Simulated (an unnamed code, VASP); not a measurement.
# ZnO: VASP beside the unnamed code

Aim: how closely do two programs agree when they are given the same cell, functional and k mesh? The cell is taken from a series of runs on this material, whose earlier steps may have relaxed, scaled, displaced or heated it; both programs get it as it stands.

Main program and level: unnamed code; plane waves, with VASP 6.6.1 beside it; HSE06.

## Step 1: The starting structure

The cell holds 128 atoms: 64 Zn and 64 O. Its edges and angles: a = 15.296 Å, b = 15.296 Å, c = 12.267 Å, α = 125.4°, β = 125.4°, γ = 94.0°. It derives from ZnO (ZnO (P6_3mc)). Nearest the centre at fractional (0.407, 0.282, 0.375): Zn12 at 1.15 Å, O106 at 1.60 Å, O71 at 1.60 Å, Zn8 at 2.15 Å, Zn1 at 2.56 Å, Zn2 at 2.56 Å, O110 at 2.79 Å, O68 at 2.79 Å.

## Step 2: unnamed code: single point, HSE06

The unnamed code runs on its default PAW (the set named soft_2) files.

With cell and atoms fixed, the geometry can't cause a difference; cores, projectors, grids and the points listed under the comparison can.

Input file input.yaml:

```yaml
crystal:
  checkpoint: "../qp1_M1_trap.hrelax.run"
  host: checkpoint
basis:
  ecutwfc: 420
  xc_grid: 2
hamiltonian:
  xc: hse06
kpoints:
  mp_grid: { grid: [1, 1, 1] }
scf:
  occupations: { method: fixed }
  max_iter: 80
output:
  forces: true
  charged_corrections:
    epsilon: [5.3, 5.3, 5.35]
    static_epsilon: [10.12, 10.12, 10.98]
    defect_position: [0.407443, 0.282443, 0.375]
  eigenvalues: true
  eigenstates: { localisation: true }
checkpoint:
  write: "../qp1_M1_trap.hyb.at_q0.run"
  compress: false
  write_wavefunctions: false
  write_every: 100000
```

Command:

```bash
> dft run input.yaml --threads 32 --pin off --max-ram 84787MiB --backend cuda --events-out ev --progress --plain --runs-dir out --max-vram 78GiB
```

Numbers of over 12 decimals in the logs are rounded to 6 here.

The log of the run:

```text
crystal.checkpoint: the structure is that of <dir>, a `relax` run, at its step 6: its result, under hse06 at a charge of 1 e; 128 atoms read, 0 with a starting moment; this deck's charge is 0 e; the starting moments of 2 of its atoms are not taken as saved; no density is read with it (checkpoint.read); crystal.structure_sha256 for this input is
Engine: dft, aarch64-unknown-linux-gnu
Pseudopotentials: kind: paw
Pseudopotential: Zn, paw, valence charge 12, recommended cutoff 420 eV (normal), Zn.paw
Pseudopotential: O, paw, valence charge 6, recommended cutoff 420 eV (normal), O.paw
Functional definition: HSE06
  parameter a = 0.25
  parameter omega = 0.11/bohr
  exchange = pbe_x - a*pbe_x_sr(omega) + a*exact_x_sr(omega)
  correlation = pbe_c
davidson cushion auto → on  (no smearing: the cushion is to keep the highest requested band from converging to the state above it; pin scf.eigensolver.cushion to override)
device memory: the entry about to start is reckoned to put 5.4 GiB on a device that reports 173.6 GiB free (of which the cap on the GPU budget leaves the run 78.0 GiB)
GPU FFT provider: cuFFT
GPU libraries: cuBLAS 13.8.1, cuFFT 12.4.0, cuSOLVER 12.3.2
GPU matrix products: emulated (plane waves: as basis.precision tells), large ones in fixed point in workspaces of 1.00 GiB
Crystal: 128 atoms, lattice volume = 1507.941 Å³
Basis set: ecut = 420 eV, 29507 PW (Γ), exchange–correlation on 216×216×180 points (8 copies of the dense FFT grid, shifted against one another)
Bands: 704, of which v1, the nominal top of the filled ones, is band 576 counted from 1 (575 counted from 0)
Symmetry: 1 space group operations
Space group: P1 (ITA 1), of the structure as read, at distance tolerance 1.1e-4 Å
k-points: 1
Non-local potential: Zn, projectors of the file, l = 0: 2, l = 1: 2, l = 2: 3, l = 3: 1
Non-local potential: O, projectors of the file, l = 0: 2, l = 1: 2, l = 2: 1
PAW form: soft (Blöchl's): semilocal exchange-correlation on the pseudo side does not see the compensation charge
PAW frozen core: Zn, regenerated for the run's functional, and the local potential with it (the file was generated under x = pbe(κ = 0.804, μ = 0.219515), c = pbe(β = 0.066725))
PAW frozen core: O, regenerated for the run's functional, and the local potential with it (the file was generated under x = pbe(κ = 0.804, μ = 0.219515), c = pbe(β = 0.066725))
PAW one-centre angular grid: Zn, 590 points (default); XC on 64 Gauss nodes
PAW one-centre angular grid: O, 110 points (default); XC on 96 Gauss nodes
Initial density: superposition of atomic densities (neutral atoms: chi_scale 0, normalization atom), corrected by the library's trained network
Initial wavefunctions: pseudopotential atomic-orbital guess
GPU buffer pool allocated for 1049760 grid points (all kernels)
GPU transforms: local potential and band sums: pruned to the plane-wave sphere, on 108×108×81
Functional: x = pbe(κ = 0.804, μ = 0.219515), c = pbe(β = 0.066725), warm-up for x = pbe(κ = 0.804, μ = 0.219515) + 0.25 (exact − pbe) at short range (hse, ω = 0.207870 Å⁻¹), c = pbe(β = 0.066725); HSE06 as pw.x's `hse` composes it (authors' and Libxc's form: `xc: wpbeh`)
SCF iter   1: F=—  HF=-248756.123623 eV  |Δ(HF+E_count)|=         —  Δρ=2.81e-3  dr2=6.38e-2  Hψ=4316  reapply=1
preconditioner: auto → none  [insulator: Δε(μ)=0.830 eV  Ē_g=12.766 eV  n_scr=456 (ndim 8)  ℏωp=32.5 eV  f_vac=0.035]
SCF iter   2: F=—  HF=-248756.131505 eV  |Δ(HF+E_count)|=   7.88e-3  Δρ=1.26e-3  dr2=1.11e-2  Hψ=2819
iter 3 solved again at ethr=5.45e-8 eV; its pass at ethr=9.66e-7 eV (dr2=6.28e-4 eV) is discarded
SCF iter   3: F=—  HF=-248756.126458 eV  |Δ(HF+E_count)|=   5.05e-3  Δρ=3.31e-4  dr2=6.22e-4  Hψ=3844
SCF iter   4: F=—  HF=-248756.128537 eV  |Δ(HF+E_count)|=   2.08e-3  Δρ=1.97e-4  dr2=5.12e-4  Hψ=2205
SCF iter   5: F=-248756.128568 eV  HF=-248756.128572 eV  |Δ(HF+E_count)|=   3.50e-5  Δρ=2.52e-5  dr2=5.64e-6  Hψ=1822
SCF 1 stopped early in 5 iterations: F = -248756.128568 eV  dr2 = 5.64e-6
  greatest PAW one-centre occupation: 0.987 electrons in one spin orbital (limit 2), on the Zn atom at site 64 (counted from 0), in its partial waves of l = 2
device memory: the entry about to start is reckoned to put 6.6 GiB (of the 7.4 GiB reckoned in all, the device holds 0.8 GiB already) on a device that reports 181.7 GiB free (of which the cap on the GPU budget leaves the run 77.2 GiB)
GPU FFT provider: cuFFT
GPU libraries: cuBLAS 13.8.1, cuFFT 12.4.0, cuSOLVER 12.3.2
GPU matrix products: emulated (plane waves: as basis.precision tells), large ones in fixed point in workspaces of 1.00 GiB
Initial density: handed on by an earlier stage of this run
Initial wavefunctions: those handed on with the density
GPU buffer pool allocated for 1049760 grid points (all kernels)
GPU transforms: local potential and band sums: pruned to the plane-wave sphere, on 108×108×81
Functional: x = pbe(κ = 0.804, μ = 0.219515) + 0.25 (exact − pbe) at short range (hse, ω = 0.207870 Å⁻¹), c = pbe(β = 0.066725); HSE06 as pw.x's `hse` composes it (authors' and Libxc's form: `xc: wpbeh`)
Exchange kernel: α = 0.2500, screened, ω = 0.2079 Å⁻¹, Wigner–Seitz truncation, v(0) = 974.4626 eV·Å³, q-mesh 1×1×1, nearest image of the exchange supercell L = 12.27 Å, pair-density grid 60×60×48, without the augmentation charges, whose exchange is taken in its separable form (sized by the pseudopotential files, 75×75×72 at the most), smooth part of the exact exchange by density-matrix convolution of real orbitals (
Frozen-core exchange: fock
SCF iter   1: F=—  HF=-248749.866175 eV  |Δ(HF+E_count)|=         —  Δρ=2.64e-2  dr2=5.68e0  Hψ=6760  reapply=1
preconditioner: auto → none  [insulator: Δε(μ)=2.645 eV  Ē_g=15.758 eV  n_scr=456 (ndim 8)  ℏωp=32.5 eV  f_vac=0.036]
SCF iter   2: F=—  HF=-248748.070880 eV  |Δ(HF+E_count)|=    1.80e0  Δρ=4.37e-3  dr2=2.21e-1  Hψ=5251  reapply=1
SCF iter   3: F=—  HF=-248748.546548 eV  |Δ(HF+E_count)|=   4.76e-1  Δρ=5.79e-3  dr2=2.46e-1  Hψ=4907  reapply=1
SCF iter   4: F=—  HF=-248748.507790 eV  |Δ(HF+E_count)|=   3.88e-2  Δρ=2.20e-3  dr2=3.19e-2  Hψ=3392
SCF iter   5: F=—  HF=-248748.546484 eV  |Δ(HF+E_count)|=   3.87e-2  Δρ=1.10e-3  dr2=1.15e-2  Hψ=3244
SCF iter   6: F=—  HF=-248748.542741 eV  |Δ(HF+E_count)|=   3.74e-3  Δρ=4.81e-4  dr2=3.38e-3  Hψ=3054
SCF iter   7: F=-248748.541792 eV  HF=-248748.541795 eV  |Δ(HF+E_count)|=   9.46e-4  Δρ=3.89e-5  dr2=5.18e-5  Hψ=2902
SCF 2 stopped early in 7 iterations: F = -248748.541792 eV  dr2 = 5.18e-5
  Residual-converged pass: ⟨swp⟩=3.0  Hψ=1939  notcnv=0  max |occ|·‖R‖ = 5.3e-6 eV (tolerance 6.7e-6 eV)  dr2=5.18e-5  dr2_onsite=1.68e-6  max |Δocc| = 0.0e0
  greatest PAW one-centre occupation: 0.989 electrons in one spin orbital (limit 2), on the Zn atom at site 64 (counted from 0), in its partial waves of l = 2
hybrid outer 1: dexx = +7.542e-1 eV, tail = 1.87e-3 eV
GPU FFT provider: cuFFT
GPU libraries: cuBLAS 13.8.1, cuFFT 12.4.0, cuSOLVER 12.3.2
GPU matrix products: emulated (plane waves: as basis.precision tells), large ones in fixed point in workspaces of 1.00 GiB
GPU buffer pool allocated for 1049760 grid points (all kernels)
GPU transforms: local potential and band sums: pruned to the plane-wave sphere, on 108×108×81
Exchange kernel: α = 0.2500, screened, ω = 0.2079 Å⁻¹, Wigner–Seitz truncation, v(0) = 974.4626 eV·Å³, q-mesh 1×1×1, nearest image of the exchange supercell L = 12.27 Å, pair-density grid 60×60×48, without the augmentation charges, whose exchange is taken in its separable form (sized by the pseudopotential files, 75×75×72 at the most), smooth part of the exact exchange by density-matrix convolution of real orbitals (
Frozen-core exchange: fock
SCF iter   1: F=—  HF=-248748.509263 eV  |Δ(HF+E_count)|=         —  Δρ=6.28e-5  dr2=5.12e-5  Hψ=1672
preconditioner: auto → none  [insulator: Δε(μ)=2.553 eV  Ē_g=15.509 eV  n_scr=456 (ndim 8)  ℏωp=32.5 eV  f_vac=0.046]
SCF iter   2: F=—  HF=-248748.509349 eV  |Δ(HF+E_count)|=   8.59e-5  Δρ=2.41e-5  dr2=7.50e-6  Hψ=2817
SCF iter   3: F=—  HF=-248748.509346 eV  |Δ(HF+E_count)|=   2.47e-6  Δρ=7.46e-6  dr2=3.54e-7  Hψ=2338
SCF iter   4: F=—  HF=-248748.509349 eV  |Δ(HF+E_count)|=   2.50e-6  Δρ=7.11e-6  dr2=6.13e-7  Hψ=2772
SCF iter   5: F=—  HF=-248748.509349 eV  |Δ(HF+E_count)|=   1.27e-7  Δρ=3.44e-6  dr2=1.66e-7  Hψ=2331
SCF iter   6: F=-248748.509349 eV  HF=-248748.509349 eV  |Δ(HF+E_count)|=   4.03e-8  Δρ=6.35e-7  dr2=5.93e-9  Hψ=1713
SCF 3 converged in 6 iterations: F = -248748.509349 eV  dr2 = 5.93e-9
  Residual-converged pass: ⟨swp⟩=3.0  Hψ=1476  notcnv=0  max |occ|·‖R‖ = 3.0e-6 eV (tolerance 3.6e-6 eV)  dr2=5.53e-9  dr2_onsite=6.02e-10  max |Δocc| = 0.0e0
  greatest PAW one-centre occupation: 0.989 electrons in one spin orbital (limit 2), on the Zn atom at site 71 (counted from 0), in its partial waves of l = 2
hybrid outer 2: dexx = +3.791e-5 eV, tail = 3.28e-7 eV, Δε = 4.26e-3 eV (about 7.28e-5 eV left of the loop's levels), ΔF = 9.02e-4 eV/Å (tail 2.13e-4)
hybrid SCF converged: 2 outer / 13 inner (+5 warm-up), last move |dexx| = 3.79e-5 eV, tail = 3.28e-7 eV
Stability not checked: this state was not tested for a lower state beside it, because the functional holds exact exchange (a hybrid, or Hartree-Fock), whose exchange loop this test does not read (fock_operator; see scf.lower_state_search)
Free energy (F): -248748.509343 eV
Frozen-core exchange: fock
Harris-Foulkes:  -248748.509343 eV  (|F-HF|=3.67e-9)
Internal energy: -248748.509343 eV  (E = F + TS)
E sigma→0 (E₀):  -248748.509343 eV
Fermi energy:    6.090823 eV
--- Per-component energies (eV) ---
  E_band       = -121.950605
  E_kinetic    = 19641.942165
  E_local      = -128290.334086  (includes V_loc(G=0)·N_el)
  E_nonlocal   = 42937.510760
  E_hartree    = 53095.575143
  E_xc         = -10692.982990
  E_vxc        = -7387.605851  (∫ρ·V_xc dr)
  E_exx        = -3929.914023  (= α·E_x^exact, valence–valence)
  E_paw        = -126422.919816  (= ΣΔE_a)
  E_vpaw       = -25354.907042  (= ΣTr[D̂ρ^β])
  E_aug_tail   = 0.133401  (compensation charges beyond the density's cutoff)
  E_ewald      = -95126.816341
  E_core_change = 39.296440  (= ΣΔE_core)
  E_smearing   = -0.000000  (= −TS)
  E_closure    = 0.000005  (closes the sum)
  Σ components = -248748.509343   (vs F -248748.509343, Δ=2.91e-11)
--- Forces (eV/Å), atoms counted from 1 ---
  atom   1  Zn     0.00404778    -0.00402166    -0.01249806
  atom   2  Zn     0.00186620    -0.00361254    -0.00507479
  atom   3  Zn    -0.00582060    -0.00723271     0.01479118
  atom   4  Zn     0.00657169     0.00232457    -0.00283586
  atom   5  Zn    -0.00213188    -0.01400421     0.02273090
  atom   6  Zn    -0.00568180     0.01032481    -0.00357486
  [... 122 more lines of this table ...]
  max |Σ_I F_I| component: 1.23e-3 eV/Å
--- Band table (eV) ---
  k-point 0: bands = ["-13.4385", "-13.1165", "-13.1162", "-13.0685", "-13.0682", "-13.0354", "-13.0351", "-13.0348", "-13.0346", "-13.0337", "-13.0333", "-13.0325", "-13.0320", "-12.8339", "-12.8336"
```

The job ended after 15 s (1 × NVIDIA GB200 (shared by up to 2 runs) with 32 threads of Arm Neoverse V2, shared host; peak memory 2.9 GiB).

Reading the cycles: dr2 is the Hartree energy of the density residual (eV), the measure of convergence; HF is the Harris–Foulkes estimate of the energy, which meets the free energy F at convergence.

## Step 3: VASP: single point, HSE06

The same cell, functional and mesh now go to VASP, with its own data sets.

Lines of VASP's logs that name or quote its potential files are left out.

The run reads the wave functions of an earlier VASP run, which isn't shown here.

Input file INCAR:

```
SYSTEM = ZnO
PREC = Accurate
ENCUT = 520
EDIFF = 1E-06
NELM = 100
ISMEAR = 0
SIGMA = 0.01
LREAL = Auto
ALGO = Normal
LHFCALC = .TRUE.
AEXX = 0.25
GGA = PE
HFSCREEN = 0.208
LASPH = .TRUE.
NBANDS = 668
PRECFOCK = Fast
LORBIT = 11
LWAVE = .FALSE.
LCHARG = .FALSE.
ISIF = 2
```

Input file POSCAR:

```
ZnO
1.0
   -9.6913828512      5.5953224979     10.4280880956
    9.6913828512     -5.5953224979     10.4280880956
    3.2304609504      5.5953224979    -10.4280880956
Zn O
64 64
Direct
    0.2086500000      0.0422000000      0.0001600000
    0.2084700000      0.2918300000      0.2499000000
    0.4582000000      0.0417800000      0.2502400000
[... 1 atom line left out ...]
    0.1670900000      0.0834700000      0.2506200000
    0.1666700000      0.3333600000      0.9997000000
    0.4167900000      0.0833800000      0.9999400000
    0.4169400000      0.3335500000      0.2498800000
[... 3 atom lines left out ...]
    0.4583100000      0.2916300000      0.4998300000
    0.1666500000      0.0833100000      0.7494300000
    0.1668200000      0.3333000000      0.5000700000
    0.4170700000      0.0833200000      0.5005700000
    0.4171600000      0.3335200000      0.7504700000
[... 5 atom lines left out ...]
    0.1669100000      0.8335100000      0.0004400000
[... 4 atom lines left out ...]
    0.4580400000      0.5414500000      0.7496300000
[... 3 atom lines left out ...]
    0.4167000000      0.5833200000      0.4999100000
[... 10 atom lines left out ...]
    0.7082800000      0.2916400000      0.7502800000
    0.9582700000      0.0419200000      0.7497400000
[... 2 atom lines left out ...]
    0.6665800000      0.3331000000      0.4997700000
[... 2 atom lines left out ...]
    0.7083300000      0.5418100000      0.0000400000
[... 5 atom lines left out ...]
    0.9164500000      0.5830300000      0.9995400000
[... 1 atom line left out ...]
    0.7083200000      0.5419000000      0.4997300000
[... 3 atom lines left out ...]
    0.6664700000      0.5832400000      0.7496700000
[... 3 atom lines left out ...]
    0.0534600000      0.1365300000      0.2501800000
[... 1 atom line left out ...]
    0.3033300000      0.1366800000      0.9997200000
    0.3033100000      0.3865100000      0.2497400000
    0.0115100000      0.1782800000      0.9998900000
[... 1 atom line left out ...]
    0.2614900000      0.1783100000      0.2499500000
[... 1 atom line left out ...]
    0.0533000000      0.1365600000      0.7497500000
[... 1 atom line left out ...]
    0.3036300000      0.1366400000      0.5004700000
    0.3034900000      0.3865400000      0.7500700000
[... 3 atom lines left out ...]
    0.2612700000      0.4281500000      0.4996400000
[... 1 atom line left out ...]
    0.0534200000      0.8866500000      0.0002700000
[... 5 atom lines left out ...]
    0.2614300000      0.9285000000      0.0001600000
[... 5 atom lines left out ...]
    0.0117200000      0.9286800000      0.7501100000
[... 2 atom lines left out ...]
    0.5530200000      0.1363000000      0.2497800000
[... 4 atom lines left out ...]
    0.5114800000      0.4284100000      0.2496500000
[... 1 atom line left out ...]
    0.7615000000      0.4283900000      0.0001800000
[... 1 atom line left out ...]
    0.5531100000      0.3863800000      0.4996600000
[... 1 atom line left out ...]
    0.8030000000      0.3862100000      0.7497400000
    0.5115000000      0.1782900000      0.5002500000
    0.5115100000      0.4282600000      0.7499000000
[... 1 atom line left out ...]
    0.7611800000      0.4282300000      0.4997100000
[... 2 atom lines left out ...]
    0.8031300000      0.6364000000      0.9996700000
[... 5 atom lines left out ...]
    0.5530800000      0.6364000000      0.7498300000
[... 5 atom lines left out ...]
    0.7611400000      0.6781500000      0.7494700000
    0.7614000000      0.9282500000      0.4997200000
```

Input file KPOINTS:

```
Automatic mesh
0
Gamma
1 1 1
0 0 0
```

PAW data sets: Zn and O (PBE family, release 64).

Command:

```bash
> export OMP_NUM_THREADS=3
> mpirun -np 1 vasp_gam
```

The log of the run:

```text
[banner, memory and clock lines left out]
running    1 mpi-ranks, on    1 nodes
[...]
Offloading initialized ...    1 GPUs detected
[...]
LDA part: xc-table for (Slater+PW92), standard interpolation
 found WAVECAR, reading the header
 POSCAR, INCAR and KPOINTS ok, starting setup
[...]
reading WAVECAR
 the WAVECAR file was read successfully
 initial charge from wavefunction
 entering main loop
       N       E                     dE             d eps       ncg     rms          rms(c)
DAV:   1    -0.726321865515E+03   -0.72632E+03   -0.45750E+01  1664   0.447E+01    0.138E+01
DAV:   2    -0.726029881942E+03    0.29198E+00   -0.20943E+01  1640   0.155E+01    0.457E+00
DAV:   3    -0.726101005938E+03   -0.71124E-01   -0.17871E+00  1824   0.453E+00    0.254E+00
DAV:   4    -0.726112318782E+03   -0.11313E-01   -0.28979E-01  1472   0.931E-01    0.141E+00
[...]
DAV:  14    -0.726097735875E+03    0.24322E-05   -0.11846E-06   832   0.476E-03    0.848E-03
DAV:  15    -0.726097734417E+03    0.14579E-05   -0.89665E-07   776   0.394E-03    0.527E-03
DAV:  16    -0.726097733526E+03    0.89058E-06   -0.54850E-07   752   0.327E-03
   1 F= -.72609773E+03 E0= -.72609773E+03  d E =-.330175E-33
```

Hardware: 1 × NVIDIA H100 80GB HBM3 (shared with other runs) with 1 MPI rank × 3 threads of AMD EPYC 7R13 (Zen 3), shared host.

OUTCAR, selected parts (step 3):

```text
  FREE ENERGIE OF THE ION-ELECTRON SYSTEM (eV)
  ---------------------------------------------------
  free  energy   TOTEN  =      -726.0977335263 eV

  energy  without entropy=     -726.0977335263  energy(sigma->0) =     -726.09773353
```

The k-mesh is coarse for exact exchange; levels may shift by about 0.1 eV on a finer one.

## Step 4: Comparison

Known differences besides the potentials themselves: exact exchange at q = 0 is treated differently, which shows on coarse meshes; VASP keeps PBE cores, the unnamed code makes them for the functional; fixed occupations in the unnamed code, narrow Gaussian smearing in VASP; the cutoff is 420 eV in the unnamed code and 520 eV in VASP (PREC = Accurate, projectors in real space); VASP takes a coarser grid for exact exchange (PRECFOCK = Fast). Total energies have different zeros and are not compared.

Compared:

| quantity | unnamed code | VASP | difference |
| --- | --- | --- | --- |
| gap on the k mesh (eV) | 2.554 | 2.511 | +0.043 |

The largest component of a force difference here is 5 meV/Å. A gap on the mesh is an upper bound, since the band edges may lie between its points.

## Step 5: What came out

```
difference in gap on the k mesh (single point, HSE06) : 0.043 eV
```

In words: The difference in gap on the k mesh is 0.043 eV (single point, HSE06), within the 0.08 eV picked in this series as the mark of a large difference. How closely two codes agree says nothing of how well the functional describes the real material.

[Lines on the potential files, build, host, timing and source positions are cut from VASP's logs without a mark.]

[Logs are printed without paths, hosts, clocks, repeated set-up lines and the standing remarks that a program may print on its own settings, such as how far it seeks lower states.]

[Hosts, paths, dates, database ids (printed as entryN), source tags and the programs' standing remarks are cut or masked in the printed files.]

[VASP runs that did not converge can be left out without a line of their own.]
